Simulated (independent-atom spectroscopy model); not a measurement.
NaGdS₂: electron backscattering and penetration

Material: NaGdS₂, density 4.382 g/cm³ (from a cell in the Crystallography Open Database). Simulated by single-scattering Monte Carlo in a thick homogeneous target (6000 tracks per energy, so values carry statistical noise): Dirac partial-wave elastic cross sections of free atoms and continuous slowing down by the Joy-Luo formula, without straggling or secondary electrons. Tracks are followed down to 3 % of the beam energy or 100 eV, whichever is larger.

Input settings:

```yaml
task: "sem"
elements: ["Na", "Gd", "S"]
counts: [1, 1, 2]
density: 4.382   # g/cm^3
beam_energy: [7, 20, 30]   # keV
tilt: 60   # deg
```

Beam tilt 60° from the normal.

```tsv
beam (keV)	backscatter coefficient	mean exit energy / beam energy	depth holding 99 % of tracks (nm)	median deposition depth (nm)	radius holding 90 % of exits (nm)
7	0.54	0.77	350	87	220
20	0.55	0.80	1900	510	1100
30	0.55	0.81	3800	1000	2100
```

Run: 1.6 s of CPU time on 1 thread of Intel(R) Xeon(R) Processor @ 2.60GHz (shared host), peak memory 0.87 GiB.
